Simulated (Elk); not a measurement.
BeS under changes of volume

One of the cells (14.546 Å³/atom); the others are scaled copies at fixed shape and fractional positions:

```
CELL_PARAMETERS angstrom
0.00000 2.44106 2.44106
2.44106 0.00000 2.44106
2.44106 2.44106 0.00000
ATOMIC_POSITIONS crystal
S 0.75000 0.75000 0.75000
Be 0.00000 0.00000 0.00000
```

```yaml
Program: Elk 11.2.3 (patched build)
Functional: PBEsol
Potentials_or_basis: APW+lo converged
rgkmax: 10
k_mesh: 9 × 9 × 9
Occupations: fermi-dirac, width 0.05 eV
Spin: no spin polarisation
```

```csv
volume (Å³/atom),energy over the lowest point (meV/atom),gap on the mesh (eV)
13.405,?,?
13.690,4.18,2.93
13.975,0.00,2.98
14.546,2.41,3.06
14.831,8.36,3.10
15.116,17.07,3.14
```

What does the run at 13.405 Å³/atom give?

Energy over the lowest point 12.44 meV/atom; gap on the mesh 2.88 eV.

Worked out: A Birch-Murnaghan fit of order 3 (a polynomial in V^(-2/3)) to the other rows has its minimum at 14.16 Å³/atom with B0 = V·E''(V) = 97 GPa and B' = 3.8. It gives 12.44 meV/atom at 13.405 Å³/atom, against the run's 12.44. A straight line through the other rows of the gap, of slope 2.09 eV per unit of ln V, extrapolates to 2.89 eV, against the run's 2.88.

Energies are extrapolated to zero smearing.

Caveats: an odd mesh through Γ misses points on the zone boundary, where band edges often lie; some core charge leaks from the spheres.

Timing: 6 timed runs behind this (PBEsol equation of state; inputs of 2 atoms) took 42 to 51 s of wall time each (median 48 s), on 4 threads of Intel Xeon 6975P-C (Granite Rapids). Launch command: `OMP_NUM_THREADS=4 elk`. The hosts were shared with other jobs.
